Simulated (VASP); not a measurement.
# CoO (I4/mmm) in VASP: notebook, part 2 of 2

VASP 6.6.1. The steps go on from the part before.

## (3) Relaxation of the atoms, PBE+U, collinear spin, antiferromagnetic start (atoms moved at random, drawn with an rms of 0.02 Å)

File run.py:

```python
from ase.calculators.vasp import Vasp
from ase.io import read
from ase.optimize import FIRE

atoms = read('POSCAR')
atoms.set_initial_magnetic_moments([2.0, -2.0, 0.0, 0.0])
calc = Vasp(
    directory='calc',
    xc='pbe',
    pp='PBE',
    setups={'base': 'minimal', 'O': '_s'},
    prec='Accurate',
    encut=400,
    ediff=1e-06,
    ismear=0,
    sigma=0.1,
    lreal=False,
    lasph=True,
    nelm=150,
    algo='Normal',
    isif=2,
    lwave=True,
    lcharg=False,
    ispin=2,
    lorbit=11,
    lmaxmix=4,
    ldautype=2,
    ldauprint=1,
    ldau_luj={'Co': {'L': 2, 'U': 8, 'J': 0}},
    kpts=[9, 6, 12],
    gamma=True,
)
atoms.calc = calc
opt = FIRE(atoms, trajectory='relax.traj')
converged = opt.run(fmax=0.005, steps=40)
print('converged:', converged)

print('energy (eV):', atoms.get_potential_energy())
print('free energy (eV):', atoms.get_potential_energy(force_consistent=True))
print('forces (eV/A):')
print(atoms.get_forces())
print('stress (eV/A^3, Voigt):', atoms.get_stress())
print('Fermi level (eV):', calc.get_fermi_level())
print('moment (muB):', atoms.get_magnetic_moment())
print('site moments (muB):', atoms.get_magnetic_moments())
print('cell (A, degrees):', atoms.cell.cellpar())
print('volume (A^3):', atoms.get_volume())
print('scaled positions:')
print(atoms.get_scaled_positions())
```

File POSCAR:

```
CoO
1.0
    0.0000000000      0.0000000000      4.2144950754
    3.0160000000     -3.0160000000      0.0000000000
    1.5080000000      1.5080000000     -2.1072475377
Co O
2 2
Direct
    0.9994285000      0.9961725000      0.9992580000
    0.4994285000      0.4961725000      0.9992580000
    0.4990050000      0.0022170000      0.0002450000
    0.9990050000      0.5022170000      0.0002450000
```

Potentials or basis: VASP PAW PBE potentials, release 64 (Co, O_s).

Launch:

```sh
python run.py
```

Log:

```text
Step     Time          Energy          fmax
FIRE:    0 --:--:--      -22.315215        0.177917
FIRE:    1 --:--:--      -22.316406        0.153701
FIRE:    2 --:--:--      -22.318166        0.108270
FIRE:    3 --:--:--      -22.319504        0.048429
FIRE:    4 --:--:--      -22.319802        0.017765
FIRE:    5 --:--:--      -22.319805        0.017351
FIRE:    6 --:--:--      -22.319812        0.016016
FIRE:    7 --:--:--      -22.319820        0.014256
FIRE:    8 --:--:--      -22.319829        0.011882
FIRE:    9 --:--:--      -22.319838        0.009229
FIRE:   10 --:--:--      -22.319846        0.006291
FIRE:   11 --:--:--      -22.319852        0.003135
converged: True
energy (eV): -22.3198521
free energy (eV): -22.3198521
forces (eV/A):
[[-0.00169536  0.00263008 -0.00019565]
 [-0.00169536  0.00263008 -0.00019565]
 [ 0.00169536 -0.00263008  0.00019565]
 [ 0.00169536 -0.00263008  0.00019565]]
stress (eV/A^3, Voigt): [-2.46412713e-02 -2.41783409e-02 -3.43092541e-03 -6.82796132e-06
 -6.49709892e-06  3.47169323e-02]
Fermi level (eV): 7.60510338
moment (muB): 0.0
site moments (muB): [ 2.897 -2.897  0.058 -0.058]
cell (A, degrees): [  4.21449508   4.2652681    2.99810276  90.         134.6569426
  90.        ]
volume (A^3): 38.3361261165777
scaled positions:
[[0.9992006  0.99926071 0.99970788]
 [0.4992006  0.49926071 0.99970788]
 [0.4992329  0.99912879 0.99979512]
 [0.9992329  0.49912879 0.99979512]]
```

OUTCAR:

```text
ENCUT = 400.000000
   EDIFF = 1.00e-06
   GGA = PE
   PREC = Accurate
   ISIF = 2
   ISMEAR = 0
   ISPIN = 2
   LORBIT = 11
   NELM = 150
   LASPH = .TRUE.
   LREAL = .FALSE.

 ion  position               nearest neighbor table
   1  0.999  0.999  1.000-   3 2.11   3 2.11   4 2.13   3 2.13   3 2.13   4 2.13   2 3.00   2 3.00
                             2 3.00   2 3.00   2 3.02   2 3.02   2 3.02   2 3.02
[... 1424 lines left out ...]
      4.52106     -1.50568     -0.00280         0.001695     -0.002630      0.000196
      3.01306      0.00232      2.10445         0.001695     -0.002630      0.000196
 -----------------------------------------------------------------------------------
    total drift:                               -0.003553      0.004163     -0.000188

  FREE ENERGIE OF THE ION-ELECTRON SYSTEM (eV)
  ---------------------------------------------------
  free  energy   TOTEN  =       -22.3198521038 eV

  energy  without entropy=      -22.3198521038  energy(sigma->0) =      -22.31985210

 total charge

# of ion       s       p       d       tot
------------------------------------------
    1        0.310   0.381   7.171   7.863
    2        0.310   0.381   7.171   7.863
    3        1.772   4.209   0.000   5.981
    4        1.772   4.209   0.000   5.981
--------------------------------------------------
tot          4.165   9.180  14.343  27.688

 magnetization (x)

# of ion       s       p       d       tot
------------------------------------------
    1        0.023   0.021   2.853   2.897
    2       -0.023  -0.021  -2.853  -2.897
    3        0.005   0.053   0.000   0.058
    4       -0.005  -0.053   0.000  -0.058
--------------------------------------------------
tot          0.000   0.000   0.000   0.000
```

INCAR:

```text
ENCUT = 400.000000
SIGMA = 0.100000
EDIFF = 1.00e-06
ALGO = Normal
GGA = PE
PREC = Accurate
ISIF = 2
ISMEAR = 0
ISPIN = 2
LDAUPRINT = 1
LDAUTYPE = 2
LMAXMIX = 4
LORBIT = 11
NELM = 150
LASPH = .TRUE.
LCHARG = .FALSE.
LWAVE = .TRUE.
LREAL = .FALSE.
LDAU = .TRUE.
LDAUL = 2 -1
LDAUU = 8.000 0.000
LDAUJ = 0.000 0.000
MAGMOM = 1*2.0000 1*-2.0000 2*0.0000
```

It took 20 min on 1 thread of Intel Xeon Platinum 8488C (Sapphire Rapids), shared host; peak memory 0.34 GiB.

What came out:

* Free energy: -22.3199 eV
* Energy gained by relaxing: 1.2 meV/atom
* Ionic steps: 12
* Pressure after relaxing: 2.8 GPa
* Largest force after relaxing: 0.003 eV/Å
* Band gap on the k mesh: 2.58 eV
* Net moment: 0.00 μB per cell
* Site moments: Co +2.90, -2.90; O +0.06, -0.06 μB
* Valence electrons inside the program's atomic spheres: Co 7.86; O 5.98

Forces in eV/Å, atoms in the order of the input:
```
Co  -0.002  0.003  0.000
Co  -0.002  0.003  0.000
O    0.002 -0.003  0.000
O    0.002 -0.003  0.000
```

Step by step:
```tsv
step	energy change (eV)	largest force (eV/Å)	pressure (GPa)
1	0.0000	0.1779	2.86
2	-0.0012	0.1537	2.84
3	-0.0030	0.1083	2.82
4	-0.0043	0.0484	2.80
5	-0.0046	0.0178	2.79
6	-0.0046	0.0174	2.79
7	-0.0046	0.0160	2.79
8	-0.0046	0.0143	2.79
9	-0.0046	0.0119	2.79
10	-0.0046	0.0092	2.79
11	-0.0046	0.0063	2.79
12	-0.0046	0.0031	2.79
```

Final structure:
```
CELL_PARAMETERS angstrom
0.00000 0.00000 4.21450
3.01600 -3.01600 0.00000
1.50800 1.50800 -2.10725
ATOMIC_POSITIONS crystal
Co 0.99920 0.99926 0.99971
Co 0.49920 0.49926 0.99971
O 0.49923 0.99913 0.99980
O 0.99923 0.49913 0.99980
```

Eigenvalues of the final occupation matrices:
| site | spin | trace | eigenvalues |
| --- | --- | --- | --- |
| site 1 d | 1 | 5.03 | 0.98 0.98 0.98 1.04 1.04 |
| site 1 d | 2 | 2.17 | 0.02 0.08 0.11 0.98 0.98 |
| site 2 d | 1 | 2.17 | 0.02 0.08 0.11 0.98 0.98 |
| site 2 d | 2 | 5.03 | 0.98 0.98 0.98 1.04 1.04 |

Caveat: an odd mesh through Γ misses points on the zone boundary, where band edges often lie.

## (4) For comparison

An earlier run on the cell as given: functional PBE; potentials or basis VASP PAW PBE potentials, release 64 (Co, O); cutoff 520 eV; k mesh 12 × 12 × 12; occupations fermi-dirac, width 0.05 eV; collinear spin, ferromagnetic start; starting moments [2.0, 0.0] μB.

* Pressure: -0.5 GPa
* Band gap on the k mesh: none (metal or under the smearing width)
* Net moment: 2.88 μB per cell
* Site moments: Co +2.54; O +0.29 μB
* Valence electrons inside the program's atomic spheres: Co 7.81; O 4.98

## (5) Summary

```tsv
task	level	potentials or basis	spin	U	cell	k mesh	cutoff (eV)	smearing	supercell matrix	optimiser	gap on the mesh (eV)	pressure (GPa)	moment (μB)
single point	PBEsol+D3(BJ)+U	VASP PAW PBE potentials, release 64 (Co, O)	collinear, ferrimagnetic start	Co d U = 8 eV	as given	11 × 11 × 11	500	gaussian 0.05 eV	[1, 0, 0, 0, 1, 0, 0, 0, 2]	-	2.18	36.5	0.00
relaxation of the atoms	PBE+U	VASP PAW PBE potentials, release 64 (Co, O_s)	collinear, antiferromagnetic start	Co d U = 8 eV	atoms relaxed from: atoms moved at random, drawn with an rms of 0.02 Å	9 × 6 × 12	400	gaussian 0.1 eV	[1, 1, 0, -1, 1, 0, 0, 0, 1]	FIRE	2.58	2.8	0.00
single point	PBE	VASP PAW PBE potentials, release 64 (Co, O)	collinear, ferromagnetic start	-	as given	12 × 12 × 12	520	fermi-dirac 0.05 eV	-	-	none	-0.5	2.88
```

Caveats: an odd mesh through Γ misses points on the zone boundary, where band edges often lie (some runs); the pressure on the cell as given is tens of GPa (some runs); the PAW data sets were made with another functional, which shifts forces and pressure a little (some runs); a cell with one magnetic atom can't hold antiferromagnetic order, which such compounds often take (some runs); semilocal functionals often make such compounds metallic where correlation or magnetic order opens a gap, which also shifts bond lengths (some runs).

Total energies depend on the potentials used, so only differences within one code and one set of settings carry meaning.
